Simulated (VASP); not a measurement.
B2W:

```
W B
1.0
     3.02000    0.00000    0.00000
    -1.51000    2.61540    0.00000
     0.00000    0.00000    3.05000
W B
1 2
Direct
  0.00000 0.00000 0.00000
  0.66667 0.33333 0.50000
  0.33333 0.66667 0.50000
```

```yaml
Program: VASP 6.6.1
Task: single point
Functional: PBEsol
Potentials_or_basis: VASP PAW PBE potentials, release 64 (W_sv, B)
Cutoff: 520 eV
k_mesh: 10 × 10 × 9
Occupations: fermi-dirac, width 0.05 eV
Spin: no spin polarisation
```

On this cell: pressure 30.9 GPa; largest force under 0.003 eV/Å; band gap on the k mesh none (metal or under the smearing width).

The same run follows on a disturbed copy (atoms moved at random, drawn with an rms of 0.05 Å):

```
CELL_PARAMETERS angstrom
3.02000 0.00000 0.00000
-1.51000 2.61540 0.00000
0.00000 0.00000 3.05000
ATOMIC_POSITIONS crystal
W 0.00077 0.00275 0.99415
B 0.65802 0.32904 0.50565
B 0.33901 0.68483 0.49488
```

**Question.** What does the disturbed cell give?

**Answer.** The energy (extrapolated to zero smearing) moves by +12.8 meV/atom; pressure 31.5 GPa; largest force 1.062 eV/Å; band gap on the k mesh none (metal or under the smearing width).

Forces in eV/Å, atoms in the order of the input:
```
W   -0.098  0.039  0.374
B    0.176  0.962 -0.413
B   -0.078 -1.001  0.039
```

Stress tensor (GPa, compression positive):
```
26.66  0.07 -0.17
 0.07 26.71 -0.12
-0.17 -0.12 41.12
```

Caveats: the PAW data sets were made with another functional, which shifts forces and pressure a little; the pressure on the cell as given is tens of GPa (some runs).

Time and hardware: of two timed runs behind this (PBEsol single point; inputs of 3 atoms), the shorter took 7.5 s of wall time and the longer 42 s, on one MPI rank of Intel Xeon 6975P-C (Granite Rapids). Launch command: `mpirun -np 1 vasp_std > vasp.out`. The hosts were shared with other jobs, which can slow a run.
